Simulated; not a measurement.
## What a change of settings does to a run on ScAg

The cell is the one relaxed in the Materials Project (mp-11237), not relaxed further here; entries there can be hypothetical. The listed cell was then made from it by scaling, straining or moving an atom.

First run: DFT, PBEsol, PAW with the program's default frozen-core files, scalar-relativistic.

Command: `dft run input.yaml --threads 1 --pin off --max-ram 2048MiB --backend cpu --events-out ev --progress --plain --runs-dir out` The run took about 8.3 s on 1 thread of a shared machine.

```yaml
crystal:
  lattice:
    - [3.4470531106, 0.0, 0.0]
    - [0.0, 3.4470531106, 0.0]
    - [0.0, 0.0, 3.369785992]
  atoms:
    - { symbol: Sc, position: [0.5, 0.5, 0.5] }
    - { symbol: Ag, position: [0.0, 0.0, 0.0] }
kpoints:
  mp_grid: { grid: [10, 10, 10] }
scf:
  occupations: { method: fermi_dirac, width: 0.05 }
hamiltonian:
  xc: pbesol
  pseudopotentials: { kind: paw }
output:
  forces: true
  stress: true
  eigenvalues: true
  efg: { contact_densities: true }
  write_density: true
  write_potential: true
  elf: true
  volumetric_format: npy
```

Result: converged; pressure -2.82 GPa; no gap on the k mesh; 6 SCF iterations.

A second input differs as follows:

```diff
@@ -11,4 +11,5 @@
 scf:
   occupations: { method: fermi_dirac, width: 0.05 }
+  max_iter: 50
 hamiltonian:
   xc: pbesol
@@ -19,7 +20,5 @@
   eigenvalues: true
   efg: { contact_densities: true }
-  write_density: true
-  write_potential: true
-  elf: true
-  volumetric_format: npy
+basis:
+  ecutwfc: "30 meV"
```

Q: What is wrong with it, and what does the program do?

A: The fault is a cutoff in the wrong unit. The run refused before any iteration. The log ends:
```
Error: inconsistent input (basis.ecutwfc, kpoints): the smallest per-k basis holds n_pw = 0 plane waves (k-point 1, counted from 0 among those solved) but the deck needs at least 16 band(s) per channel, and no run solves more bands than the smallest per-k basis has plane waves; raise basis.ecutwfc until the smallest per-k basis, which caps the automatic band count, holds at least 16 plane waves
```
